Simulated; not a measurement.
## Where the states of BaN2 lie

```xyz
6
Lattice="3.5873 -2.1982 0.0000 3.5873 2.1982 0.0000 -1.8585 0.0000 6.9967" Properties=species:S:1:pos:R:3 pbc="T T T"
Ba    3.1226   -1.3171    1.7492
Ba    2.1934    1.3171    5.2475
N     2.0464    0.6432    0.3176
N     4.1988    0.6432    3.1807
N     3.2695   -0.6432    6.6790
N     1.1172   -0.6432    3.8160
```

Structure: COD 4327589, as refined from experiment and not relaxed.

No spin–orbit coupling, which matters for the heavy atoms here.

Theory: DFT, PBE, all-electron LAPW, scalar-relativistic.

Settings: a Γ-centred 7×7×4 k mesh, Fermi–Dirac smearing of 0.03 eV, basis error target 1 meV/atom, no spin polarisation.

States per eV and cell, averaged over 0.6 eV, from -5.8 to 3.6 eV, with energies (bin centres) from the Fermi level; empty bins are left out. 

| E (eV) | total |
| --- | --- |
| -5.6 | 3.68 |
| -2.0 | 0.17 |
| -1.4 | 1.29 |
| -0.8 | 2.44 |
| -0.2 | 3.19 |
| 0.4 | 3.74 |
| 1.0 | 2.50 |
| 1.6 | 0.17 |
| 2.2 | 1.30 |
| 2.8 | 2.60 |
| 3.4 | 3.28 |

Timing: the run behind this (6 atoms in its input) took 8.8 min on 2 threads (processor not recorded). The program was a development build.
